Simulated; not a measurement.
Trends among crystals of one structure type (Fm-3m)

All 4 crystals share space group Fm-3m (No. 225) and the same kinds of sites, 2 atoms in the primitive cell. They are database entries and needn't be the stable phases. The set is a selection: crystals with an unstable lattice, a very soft shear in a metal or doubtful stress slopes were left out. Cells are relaxed by PAW under the functional.

Quantity: elastic moduli (Hill averages, relaxed ions; θ_D from sound speeds over directions). Level: r²SCAN, all-electron LAPW, scalar-relativistic.

| crystal | cell (conventional) | k mesh | smearing (eV) | B (GPa) | G (GPa) | C11 (GPa) | C44 (GPa) | ν | θ_D (K) |
| --- | --- | --- | --- | --- | --- | --- | --- | --- | --- |
| KBr | a = 6.604 Å | 6×6×6 | none | 16.0 | 8.7 | 39.0 | 5.4 | 0.269 | 173 |
| KI | a = 7.092 Å | 6×6×6 | none | 12.4 | 6.7 | 30.4 | 4.0 | 0.272 | 132 |
| LiH | a = 4.005 Å | 10×10×10 | none | ? | ? | ? | ? | ? | ? |
| LiF | a = 3.990 Å | 10×10×10 | none | 77.5 | 57.8 | 139 | 67.5 | 0.201 | 758 |

**Question.** What did the calculation give for LiH?

**Answer.** B = 36.3 GPa, G = 44.6 GPa, C11 = 83.9 GPa, C44 = 51.8 GPa, ν = 0.064, θ_D = 1189 K.

Cost: 4 timed runs behind this (r2SCAN elastic-constant; inputs of 2 atoms) took 33 to 72 s of wall time each, on one thread of Arm Neoverse V1. Launch command: `dft run input.yaml --threads 1 --pin off --max-ram 2560MiB --backend cpu --events-out ev --progress --plain --runs-dir out`. The hosts were shared with other jobs. The program was a development build.
